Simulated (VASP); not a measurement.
# Ca: cooling by molecular dynamics

Ca, Fm-3m (no. 225), 216 atoms in the cell. PBE, molecular dynamics; PAW potentials Ca_pv (PBE set).

Ensemble: NpT, shape held; Target temperature (K): 2118; Final target temperature (K): 278; Forces from: machine-learned force field; Force field trained on: 16 atoms, 2x2x2 mesh.

## Input

INCAR.step1:
```
SYSTEM = Ca
ML_LMLFF = .TRUE.
ML_MODE = run
IBRION = 0
ISYM = 0
ML_OUTBLOCK = 10
TEBEG = 2118
TEEND = 2118
MDALGO = 3
ISIF = 3
LANGEVIN_GAMMA = 10
LANGEVIN_GAMMA_L = 5
PMASS = 300
NSW = 6000
POTIM = 2.0
RANDOM_SEED = 19049 0 0
```

INCAR.step2, as INCAR.step1 but for:
```
- ML_OUTBLOCK = 10
- TEEND = 2118
- NSW = 6000
+ ML_OUTBLOCK = 20
+ TEEND = 278
+ NSW = 10000
```

INCAR.step3, as INCAR.step2 but for:
```
- ML_OUTBLOCK = 20
- TEBEG = 2118
- NSW = 10000
+ ML_OUTBLOCK = 10
+ TEBEG = 278
+ NSW = 5000
```

KPOINTS:
```
k-points
0
Gamma
  1 1 1
```

ICONST:
```
LA 1 2 0
LA 1 3 0
LA 2 3 0
LR 1 0
LR 2 0
LR 3 0
S 1 0 0 0 0 0 0
S 0 1 0 0 0 0 0
S 0 0 1 0 0 0 0
S 0 0 0 1 -1 0 0
S 0 0 0 1 0 -1 0
```

POSCAR.step1:
```
Ca
1.0
    0.0000000000     16.7652000000     16.7652000000
   16.7652000000      0.0000000000     16.7652000000
   16.7652000000     16.7652000000      0.0000000000
Ca
216
Direct
    0.0000000000      0.0000000000      0.0000000000
    0.0000000000      0.0000000000      0.1666666667
    0.0000000000      0.0000000000      0.3333333333
    0.0000000000      0.0000000000      0.5000000000
    0.0000000000      0.0000000000      0.6666666667
    0.0000000000      0.0000000000      0.8333333333
    0.0000000000      0.1666666667      0.0000000000
    0.0000000000      0.1666666667      0.1666666667
    0.0000000000      0.1666666667      0.3333333333
    0.0000000000      0.1666666667      0.5000000000
    0.0000000000      0.1666666667      0.6666666667
    0.0000000000      0.1666666667      0.8333333333
    0.0000000000      0.3333333333      0.0000000000
    0.0000000000      0.3333333333      0.1666666667
    0.0000000000      0.3333333333      0.3333333333
    0.0000000000      0.3333333333      0.5000000000
    0.0000000000      0.3333333333      0.6666666667
    0.0000000000      0.3333333333      0.8333333333
    0.0000000000      0.5000000000      0.0000000000
    0.0000000000      0.5000000000      0.1666666667
    0.0000000000      0.5000000000      0.3333333333
    0.0000000000      0.5000000000      0.5000000000
    0.0000000000      0.5000000000      0.6666666667
    0.0000000000      0.5000000000      0.8333333333
    0.0000000000      0.6666666667      0.0000000000
    0.0000000000      0.6666666667      0.1666666667
    0.0000000000      0.6666666667      0.3333333333
    0.0000000000      0.6666666667      0.5000000000
    0.0000000000      0.6666666667      0.6666666667
    0.0000000000      0.6666666667      0.8333333333
    0.0000000000      0.8333333333      0.0000000000
    0.0000000000      0.8333333333      0.1666666667
    0.0000000000      0.8333333333      0.3333333333
    0.0000000000      0.8333333333      0.5000000000
    0.0000000000      0.8333333333      0.6666666667
    0.0000000000      0.8333333333      0.8333333333
    0.1666666667      0.0000000000      0.0000000000
    0.1666666667      0.0000000000      0.1666666667
    0.1666666667      0.0000000000      0.3333333333
    0.1666666667      0.0000000000      0.5000000000
    0.1666666667      0.0000000000      0.6666666667
    0.1666666667      0.0000000000      0.8333333333
    0.1666666667      0.1666666667      0.0000000000
    0.1666666667      0.1666666667      0.1666666667
    0.1666666667      0.1666666667      0.3333333333
    0.1666666667      0.1666666667      0.5000000000
    0.1666666667      0.1666666667      0.6666666667
    0.1666666667      0.1666666667      0.8333333333
    0.1666666667      0.3333333333      0.0000000000
    0.1666666667      0.3333333333      0.1666666667
    0.1666666667      0.3333333333      0.3333333333
    0.1666666667      0.3333333333      0.5000000000
    0.1666666667      0.3333333333      0.6666666667
    0.1666666667      0.3333333333      0.8333333333
    0.1666666667      0.5000000000      0.0000000000
    0.1666666667      0.5000000000      0.1666666667
    0.1666666667      0.5000000000      0.3333333333
    0.1666666667      0.5000000000      0.5000000000
    0.1666666667      0.5000000000      0.6666666667
    0.1666666667      0.5000000000      0.8333333333
    0.1666666667      0.6666666667      0.0000000000
    0.1666666667      0.6666666667      0.1666666667
    0.1666666667      0.6666666667      0.3333333333
    0.1666666667      0.6666666667      0.5000000000
    0.1666666667      0.6666666667      0.6666666667
    0.1666666667      0.6666666667      0.8333333333
    0.1666666667      0.8333333333      0.0000000000
    0.1666666667      0.8333333333      0.1666666667
    0.1666666667      0.8333333333      0.3333333333
[... 95 lines left out ...]
    0.6666666667      0.5000000000      0.3333333333
    0.6666666667      0.5000000000      0.5000000000
    0.6666666667      0.5000000000      0.6666666667
    0.6666666667      0.5000000000      0.8333333333
    0.6666666667      0.6666666667      0.0000000000
    0.6666666667      0.6666666667      0.1666666667
    0.6666666667      0.6666666667      0.3333333333
    0.6666666667      0.6666666667      0.5000000000
    0.6666666667      0.6666666667      0.6666666667
    0.6666666667      0.6666666667      0.8333333333
    0.6666666667      0.8333333333      0.0000000000
    0.6666666667      0.8333333333      0.1666666667
    0.6666666667      0.8333333333      0.3333333333
    0.6666666667      0.8333333333      0.5000000000
    0.6666666667      0.8333333333      0.6666666667
    0.6666666667      0.8333333333      0.8333333333
    0.8333333333      0.0000000000      0.0000000000
    0.8333333333      0.0000000000      0.1666666667
    0.8333333333      0.0000000000      0.3333333333
    0.8333333333      0.0000000000      0.5000000000
    0.8333333333      0.0000000000      0.6666666667
    0.8333333333      0.0000000000      0.8333333333
    0.8333333333      0.1666666667      0.0000000000
    0.8333333333      0.1666666667      0.1666666667
    0.8333333333      0.1666666667      0.3333333333
    0.8333333333      0.1666666667      0.5000000000
    0.8333333333      0.1666666667      0.6666666667
    0.8333333333      0.1666666667      0.8333333333
    0.8333333333      0.3333333333      0.0000000000
    0.8333333333      0.3333333333      0.1666666667
    0.8333333333      0.3333333333      0.3333333333
    0.8333333333      0.3333333333      0.5000000000
    0.8333333333      0.3333333333      0.6666666667
    0.8333333333      0.3333333333      0.8333333333
    0.8333333333      0.5000000000      0.0000000000
    0.8333333333      0.5000000000      0.1666666667
    0.8333333333      0.5000000000      0.3333333333
    0.8333333333      0.5000000000      0.5000000000
    0.8333333333      0.5000000000      0.6666666667
    0.8333333333      0.5000000000      0.8333333333
    0.8333333333      0.6666666667      0.0000000000
    0.8333333333      0.6666666667      0.1666666667
    0.8333333333      0.6666666667      0.3333333333
    0.8333333333      0.6666666667      0.5000000000
    0.8333333333      0.6666666667      0.6666666667
    0.8333333333      0.6666666667      0.8333333333
    0.8333333333      0.8333333333      0.0000000000
    0.8333333333      0.8333333333      0.1666666667
    0.8333333333      0.8333333333      0.3333333333
    0.8333333333      0.8333333333      0.5000000000
    0.8333333333      0.8333333333      0.6666666667
    0.8333333333      0.8333333333      0.8333333333
```

Commands (each step's output is kept before the next begins):
```
cat potpaw_PBE.64/Ca_pv/POTCAR > POTCAR
cp ../ML_FF ML_FF
cp INCAR.step1 INCAR
cp POSCAR.step1 POSCAR
mpirun -np 8 vasp_std > vasp.out
cp CONTCAR POSCAR
cp ../ML_FF ML_FF
cp INCAR.step2 INCAR
mpirun -np 8 vasp_std > vasp.out
cp CONTCAR POSCAR
cp ../ML_FF ML_FF
cp INCAR.step3 INCAR
mpirun -np 8 vasp_std > vasp.out
```

## Result

- Mean volume (Å³/atom): 43.504
- First-shell coordination: Ca-Ca 13.4
- Mean temperature (K): 272
- Standard error of the mean temperature (K): 1.5
- Relative fluctuation of the kinetic energy: 0.051
- Canonical value of that fluctuation: 0.056
- Standard error of the mean volume (Å³/atom): 0.0302
- Mean pressure (GPa): 0.00
- Force error on the training data (eV/Å): 0.025
- Energy error on the training data (eV/atom): 0.0034

Course of the run:

| Time (fs) | Temperature (K) | Potential energy less the first (meV/atom) | Volume (Å³/atom) |
|---|---|---|---|
| 20 | 269 | 0.0 | 44.300 |
| 780 | 280 | -3.0 | 43.593 |
| 1520 | 272 | -7.6 | 43.609 |
| 2280 | 286 | -5.8 | 43.643 |
| 3120 | 255 | -9.5 | 43.582 |
| 3880 | 280 | -8.9 | 43.301 |
| 4640 | 311 | -8.9 | 43.870 |
| 5380 | 278 | -10.6 | 43.582 |
| 6140 | 266 | -8.7 | 43.356 |
| 6900 | 283 | -15.4 | 43.564 |
| 7740 | 264 | -11.2 | 43.848 |
| 8500 | 272 | -12.7 | 43.448 |
| 9240 | 274 | -14.3 | 43.288 |
| 10000 | 258 | -13.6 | 43.126 |

REPORT:
```
MDALGO =   3
        LANGEVIN_GAMMA =    10.000
      LANGEVIN_GAMMA_L =     5.000
               SCALING =       0
                 CNEXP =     9.000   14.000
                 PMASS =   300.00000
   LATTICE_CONSTRAINTS =   T T T (X,Y,Z) = 9 degree(s) of freedom
           EQUI_REGIME =      0
          SHAKEMAXITER =      1000
              SHAKETOL =   0.100000E-04
          SHAKETOLSOFT =   0.100000E-04
              SHAKESCA =    2.00000000
           RANDOM_SEED =             19049                0                0

   original number of atomic DOF:        648
   number of independent constraints:      5
   number of active DOF:                 643

  Atomic velocities initialized by STEP_tb

  Lattice velocities initialized by STEP_tb

========================================
         MD step No.      10
========================================

  RATTLE_vel converged in    3 steps

  >Const_vel
   cv> S  -0.354166E-20
   cv> S  -0.338813E-20
   cv> S  -0.338813E-20
   cv> S  -0.241123E-18
   cv> S  -0.863467E-19

  RATTLE_vel converged in    3 steps

  >Const_vel
   cv> S  -0.153285E-21
   cv> S   0.677626E-20
   cv> S   0.338813E-20
   cv> S   0.300986E-18
   cv> S   0.273037E-19

[... left out ...]
   cv> S   0.112812E-18

  RATTLE_vel converged in    3 steps

  >Const_vel
   cv> S   0.241067E-20
   cv> S   0.271051E-19
   cv> S   0.135525E-19
   cv> S  -0.775920E-18
   cv> S  -0.221555E-18

  RATTLE_pos converged in   12 steps

  >Const_coord
   cc> S    1.04720   1.04720  0.339523E-08
   cc> S    1.04720   1.04720 -0.123473E-07
   cc> S    1.04720   1.04720  0.900109E-08
   cc> S    0.00000   0.00001  0.719677E-05
   cc> S   -0.00000  -0.00001 -0.719677E-05

   p_b>      0.000      0.688      0.834      1.522

   t_b>    278.000    257.923    275.831    258.169

  >Energies
                    E_tot             E_pot             E_kin               EPS                ES
   e_b>   -0.38782036E+03   -0.39512863E+03    0.73082674E+01    0.00000000E+00    0.00000000E+00

           RANDOM_SEED =             19049           571314                6
```

REPORT.step1:
```
MDALGO =   3
        LANGEVIN_GAMMA =    10.000
      LANGEVIN_GAMMA_L =     5.000
               SCALING =       0
                 CNEXP =     9.000   14.000
                 PMASS =   300.00000
   LATTICE_CONSTRAINTS =   T T T (X,Y,Z) = 9 degree(s) of freedom
           EQUI_REGIME =      0
          SHAKEMAXITER =      1000
              SHAKETOL =   0.100000E-04
          SHAKETOLSOFT =   0.100000E-04
              SHAKESCA =    2.00000000
           RANDOM_SEED =             19049                0                0

   original number of atomic DOF:        648
   number of independent constraints:      5
   number of active DOF:                 643

  Atomic velocities initialized by STEP_tb

  Lattice velocities initialized by STEP_tb

========================================
         MD step No.      10
========================================

  RATTLE_vel converged in    3 steps

  >Const_vel
   cv> S  -0.142667E-19
   cv> S   0.813152E-19
   cv> S  -0.135525E-19
   cv> S  -0.320700E-18
   cv> S  -0.710904E-18

  RATTLE_vel converged in    3 steps

  >Const_vel
   cv> S   0.128401E-19
   cv> S  -0.406576E-19
   cv> S   0.135525E-19
   cv> S   0.113126E-18
   cv> S   0.806945E-18

[... left out ...]
   cv> S   0.197350E-18

  RATTLE_vel converged in    3 steps

  >Const_vel
   cv> S  -0.213243E-19
   cv> S   0.000000E+00
   cv> S  -0.406576E-19
   cv> S   0.100583E-17
   cv> S  -0.453653E-18

  RATTLE_pos converged in   10 steps

  >Const_coord
   cc> S    1.04720   1.04720  0.187912E-06
   cc> S    1.04720   1.04720 -0.216012E-07
   cc> S    1.04720   1.04720 -0.167491E-06
   cc> S    0.00000  -0.00001 -0.676125E-05
   cc> S    0.00000   0.00001  0.676001E-05

   p_b>      0.000     -5.955      5.081     -0.874

   t_b>   2118.000   2020.805    805.877   2004.162

  >Energies
                    E_tot             E_pot             E_kin               EPS                ES
   e_b>   -0.25997150E+03   -0.31670553E+03    0.56734038E+02    0.00000000E+00    0.00000000E+00

           RANDOM_SEED =             19049           885314                7
```

REPORT.step2:
```
MDALGO =   3
        LANGEVIN_GAMMA =    10.000
      LANGEVIN_GAMMA_L =     5.000
               SCALING =       0
                 CNEXP =     9.000   14.000
                 PMASS =   300.00000
   LATTICE_CONSTRAINTS =   T T T (X,Y,Z) = 9 degree(s) of freedom
           EQUI_REGIME =      0
          SHAKEMAXITER =      1000
              SHAKETOL =   0.100000E-04
          SHAKETOLSOFT =   0.100000E-04
              SHAKESCA =    2.00000000
           RANDOM_SEED =             19049                0                0

   original number of atomic DOF:        648
   number of independent constraints:      5
   number of active DOF:                 643

  Atomic velocities initialized by STEP_tb

  Lattice velocities initialized by STEP_tb

========================================
         MD step No.      20
========================================

  RATTLE_vel converged in    3 steps

  >Const_vel
   cv> S   0.940947E-20
   cv> S   0.135525E-19
   cv> S   0.000000E+00
   cv> S  -0.344883E-18
   cv> S  -0.465074E-18

  RATTLE_vel converged in    3 steps

  >Const_vel
   cv> S   0.263168E-20
   cv> S  -0.677626E-19
   cv> S   0.135525E-19
   cv> S   0.522867E-18
   cv> S   0.264040E-18

[... left out ...]
   cv> S  -0.190677E-18

  RATTLE_vel converged in    3 steps

  >Const_vel
   cv> S  -0.241734E-20
   cv> S   0.338813E-20
   cv> S   0.000000E+00
   cv> S   0.165224E-18
   cv> S  -0.117242E-18

  RATTLE_pos converged in   11 steps

  >Const_coord
   cc> S    1.04720   1.04720 -0.244705E-07
   cc> S    1.04720   1.04720  0.268398E-07
   cc> S    1.04720   1.04720 -0.218285E-08
   cc> S   -0.00001  -0.00000  0.688585E-05
   cc> S    0.00001   0.00000 -0.688558E-05

   p_b>      0.000     -3.088      0.843     -2.245

   t_b>    278.000    267.130     65.065    264.362

  >Energies
                    E_tot             E_pot             E_kin               EPS                ES
   e_b>   -0.38477424E+03   -0.39225783E+03    0.74835830E+01    0.00000000E+00    0.00000000E+00

           RANDOM_SEED =             19049           141314               13
```

OSZICAR:
```
10 T=   269. E= -.38459024E+03 F= -.39219954E+03 E0= -.39219954E+03  EK= 0.76093E+01 SP= 0.00E+00 SK= 0.00E+00
     20 T=   304. E= -.38388312E+03 F= -.39247524E+03 E0= -.39247524E+03  EK= 0.85921E+01 SP= 0.00E+00 SK= 0.00E+00
     30 T=   296. E= -.38421373E+03 F= -.39259088E+03 E0= -.39259088E+03  EK= 0.83772E+01 SP= 0.00E+00 SK= 0.00E+00
     40 T=   269. E= -.38478653E+03 F= -.39239309E+03 E0= -.39239309E+03  EK= 0.76066E+01 SP= 0.00E+00 SK= 0.00E+00
     50 T=   250. E= -.38515224E+03 F= -.39223824E+03 E0= -.39223824E+03  EK= 0.70860E+01 SP= 0.00E+00 SK= 0.00E+00
     60 T=   264. E= -.38525845E+03 F= -.39271864E+03 E0= -.39271864E+03  EK= 0.74602E+01 SP= 0.00E+00 SK= 0.00E+00
     70 T=   272. E= -.38536897E+03 F= -.39306809E+03 E0= -.39306809E+03  EK= 0.76991E+01 SP= 0.00E+00 SK= 0.00E+00
     80 T=   268. E= -.38584682E+03 F= -.39342819E+03 E0= -.39342819E+03  EK= 0.75814E+01 SP= 0.00E+00 SK= 0.00E+00
     90 T=   278. E= -.38583178E+03 F= -.39370184E+03 E0= -.39370184E+03  EK= 0.78701E+01 SP= 0.00E+00 SK= 0.00E+00
    100 T=   276. E= -.38601756E+03 F= -.39382001E+03 E0= -.39382001E+03  EK= 0.78025E+01 SP= 0.00E+00 SK= 0.00E+00
[... left out ...]
   4230 T=   299. E= -.38647081E+03 F= -.39494632E+03 E0= -.39494632E+03  EK= 0.84755E+01 SP= 0.00E+00 SK= 0.00E+00
   4360 T=   287. E= -.38610956E+03 F= -.39423795E+03 E0= -.39423795E+03  EK= 0.81284E+01 SP= 0.00E+00 SK= 0.00E+00
   4490 T=   267. E= -.38742861E+03 F= -.39499591E+03 E0= -.39499591E+03  EK= 0.75673E+01 SP= 0.00E+00 SK= 0.00E+00
   4620 T=   274. E= -.38753578E+03 F= -.39529843E+03 E0= -.39529843E+03  EK= 0.77627E+01 SP= 0.00E+00 SK= 0.00E+00
   4740 T=   292. E= -.38627999E+03 F= -.39454899E+03 E0= -.39454899E+03  EK= 0.82690E+01 SP= 0.00E+00 SK= 0.00E+00
   4870 T=   272. E= -.38723052E+03 F= -.39492196E+03 E0= -.39492196E+03  EK= 0.76914E+01 SP= 0.00E+00 SK= 0.00E+00
   5000 T=   258. E= -.38782036E+03 F= -.39512863E+03 E0= -.39512863E+03  EK= 0.73083E+01 SP= 0.00E+00 SK= 0.00E+00
```

OSZICAR.step1:
```
10 T=  1844. E= -.35501114E+03 F= -.40720565E+03 E0= -.40720565E+03  EK= 0.52195E+02 SP= 0.00E+00 SK= 0.00E+00
     20 T=  1507. E= -.34560837E+03 F= -.38827774E+03 E0= -.38827774E+03  EK= 0.42669E+02 SP= 0.00E+00 SK= 0.00E+00
     30 T=  1264. E= -.33673689E+03 F= -.37252955E+03 E0= -.37252955E+03  EK= 0.35793E+02 SP= 0.00E+00 SK= 0.00E+00
     40 T=  1389. E= -.32926266E+03 F= -.36858335E+03 E0= -.36858335E+03  EK= 0.39321E+02 SP= 0.00E+00 SK= 0.00E+00
     50 T=  1596. E= -.32366910E+03 F= -.36885719E+03 E0= -.36885719E+03  EK= 0.45188E+02 SP= 0.00E+00 SK= 0.00E+00
     60 T=  1592. E= -.32188096E+03 F= -.36695550E+03 E0= -.36695550E+03  EK= 0.45075E+02 SP= 0.00E+00 SK= 0.00E+00
     70 T=  1587. E= -.31959318E+03 F= -.36452061E+03 E0= -.36452061E+03  EK= 0.44927E+02 SP= 0.00E+00 SK= 0.00E+00
     80 T=  1736. E= -.31528207E+03 F= -.36442897E+03 E0= -.36442897E+03  EK= 0.49147E+02 SP= 0.00E+00 SK= 0.00E+00
     90 T=  1767. E= -.31297551E+03 F= -.36298667E+03 E0= -.36298667E+03  EK= 0.50011E+02 SP= 0.00E+00 SK= 0.00E+00
    100 T=  1770. E= -.31046767E+03 F= -.36056069E+03 E0= -.36056069E+03  EK= 0.50093E+02 SP= 0.00E+00 SK= 0.00E+00
[... left out ...]
   5080 T=  1850. E= -.26195655E+03 F= -.31431768E+03 E0= -.31431768E+03  EK= 0.52361E+02 SP= 0.00E+00 SK= 0.00E+00
   5230 T=  2056. E= -.25776007E+03 F= -.31596073E+03 E0= -.31596073E+03  EK= 0.58201E+02 SP= 0.00E+00 SK= 0.00E+00
   5390 T=  2072. E= -.25542031E+03 F= -.31408595E+03 E0= -.31408595E+03  EK= 0.58666E+02 SP= 0.00E+00 SK= 0.00E+00
   5540 T=  2005. E= -.26236883E+03 F= -.31913222E+03 E0= -.31913222E+03  EK= 0.56763E+02 SP= 0.00E+00 SK= 0.00E+00
   5690 T=  1988. E= -.25608595E+03 F= -.31235047E+03 E0= -.31235047E+03  EK= 0.56265E+02 SP= 0.00E+00 SK= 0.00E+00
   5850 T=  2013. E= -.25729078E+03 F= -.31426396E+03 E0= -.31426396E+03  EK= 0.56973E+02 SP= 0.00E+00 SK= 0.00E+00
   6000 T=  2004. E= -.25997150E+03 F= -.31670553E+03 E0= -.31670553E+03  EK= 0.56734E+02 SP= 0.00E+00 SK= 0.00E+00
```

OSZICAR.step2:
```
20 T=  2072. E= -.25326068E+03 F= -.31190733E+03 E0= -.31190733E+03  EK= 0.58647E+02 SP= 0.00E+00 SK= 0.00E+00
     40 T=  2012. E= -.25693833E+03 F= -.31388052E+03 E0= -.31388052E+03  EK= 0.56942E+02 SP= 0.00E+00 SK= 0.00E+00
     60 T=  2092. E= -.25635304E+03 F= -.31558384E+03 E0= -.31558384E+03  EK= 0.59231E+02 SP= 0.00E+00 SK= 0.00E+00
     80 T=  1863. E= -.26020042E+03 F= -.31292807E+03 E0= -.31292807E+03  EK= 0.52728E+02 SP= 0.00E+00 SK= 0.00E+00
    100 T=  1800. E= -.26299411E+03 F= -.31396123E+03 E0= -.31396123E+03  EK= 0.50967E+02 SP= 0.00E+00 SK= 0.00E+00
    120 T=  1908. E= -.26213816E+03 F= -.31616370E+03 E0= -.31616370E+03  EK= 0.54026E+02 SP= 0.00E+00 SK= 0.00E+00
    140 T=  2213. E= -.25239657E+03 F= -.31505297E+03 E0= -.31505297E+03  EK= 0.62656E+02 SP= 0.00E+00 SK= 0.00E+00
    160 T=  1931. E= -.25800369E+03 F= -.31266639E+03 E0= -.31266639E+03  EK= 0.54663E+02 SP= 0.00E+00 SK= 0.00E+00
    180 T=  1852. E= -.26053445E+03 F= -.31295701E+03 E0= -.31295701E+03  EK= 0.52423E+02 SP= 0.00E+00 SK= 0.00E+00
    200 T=  1892. E= -.26005175E+03 F= -.31362266E+03 E0= -.31362266E+03  EK= 0.53571E+02 SP= 0.00E+00 SK= 0.00E+00
[... left out ...]
   8460 T=   535. E= -.36631396E+03 F= -.38147258E+03 E0= -.38147258E+03  EK= 0.15159E+02 SP= 0.00E+00 SK= 0.00E+00
   8720 T=   522. E= -.36935933E+03 F= -.38414617E+03 E0= -.38414617E+03  EK= 0.14787E+02 SP= 0.00E+00 SK= 0.00E+00
   8980 T=   450. E= -.37244389E+03 F= -.38518573E+03 E0= -.38518573E+03  EK= 0.12742E+02 SP= 0.00E+00 SK= 0.00E+00
   9240 T=   399. E= -.37607647E+03 F= -.38738365E+03 E0= -.38738365E+03  EK= 0.11307E+02 SP= 0.00E+00 SK= 0.00E+00
   9480 T=   363. E= -.37940467E+03 F= -.38967878E+03 E0= -.38967878E+03  EK= 0.10274E+02 SP= 0.00E+00 SK= 0.00E+00
   9740 T=   344. E= -.38084670E+03 F= -.39057239E+03 E0= -.39057239E+03  EK= 0.97257E+01 SP= 0.00E+00 SK= 0.00E+00
  10000 T=   264. E= -.38477424E+03 F= -.39225783E+03 E0= -.39225783E+03  EK= 0.74836E+01 SP= 0.00E+00 SK= 0.00E+00
```

Limits: the forces come from a machine-learned force field (ML_FF) trained on 16 atoms, 2x2x2 mesh in a run that isn't shown, not from a calculation at each step; the averages are those of the final hold alone, after the cooling.

VASP 6.6.1 took 111 s on 8 cores (Intel Xeon Platinum 8488C (Sapphire Rapids)), a shared host.
